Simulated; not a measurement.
TiGa3, one cell by several methods

```
Ti Ga
1.0
    -1.89450    1.89450    4.36700
     1.89450   -1.89450    4.36700
     1.89450    1.89450   -4.36700
Ti Ga
1 3
Direct
  0.00000 0.00000 0.00000
  0.50000 0.50000 0.00000
  0.75000 0.25000 0.50000
  0.25000 0.75000 0.50000
```

Atoms are numbered in the order listed.

The cell is COD entry 1522707, as deposited and not checked against the literature; nothing was relaxed.

Spin polarisation is left out, and whether a magnetic state lies lower isn't shown here.

All numbers are computed: DFT, PBE, PAW with the program's default frozen-core files, scalar-relativistic; DFT, PBE, all-electron PAW with datasets made for the crystal, scalar-relativistic; DFT, PBE, all-electron LAPW, scalar-relativistic.

For PAW: a Γ-centred 14×14×14 k mesh, Fermi–Dirac smearing of 0.05 eV, cutoff 420 eV, no spin polarisation. The crystal-made all-electron datasets (AE datasets) take a cutoff of 260 eV at this cell. LAPW targets a basis error of 0.5 meV/atom. The runs share mesh, smearing and spin set-up. Plane-wave (PAW) pressures include the program's estimate of the Pulay term.

Stress and pressure are positive in compression.

In a metal, gradients converge slowly with the k mesh: the values move by tens of per cent from one mesh to another, at times in sign, so only the comparison on one mesh counts.

Levels count from the Fermi level.

```csv
quantity,PAW,AE datasets,LAPW
pressure (GPa),1.67,1.70,1.70
stress xx (GPa),1.37,1.41,1.40
stress zz (GPa),2.26,2.29,2.29
highest filled level at X (eV),-1.050,-1.050,-1.050
lowest empty level at X (eV),1.761,1.761,1.761
highest filled level at Γ (eV),-1.177,-1.178,-1.178
lowest empty level at Γ (eV),0.447,0.450,0.450
highest filled level at M (eV),-0.104,-0.104,-0.104
lowest empty level at M (eV),0.901,0.901,0.901
field gradient Vzz at Ti1 (10²¹ V/m²),-1.50,-1.51,–
field gradient Vzz at Ga2 (10²¹ V/m²),9.80,9.81,–
field gradient Vzz at Ga3 (10²¹ V/m²),-2.65,-2.65,–
```

Timing: 3 timed runs behind this (inputs of 4 atoms) took 53 s to 3.5 min of wall time each, on one thread (processor not recorded). The program was a development build.
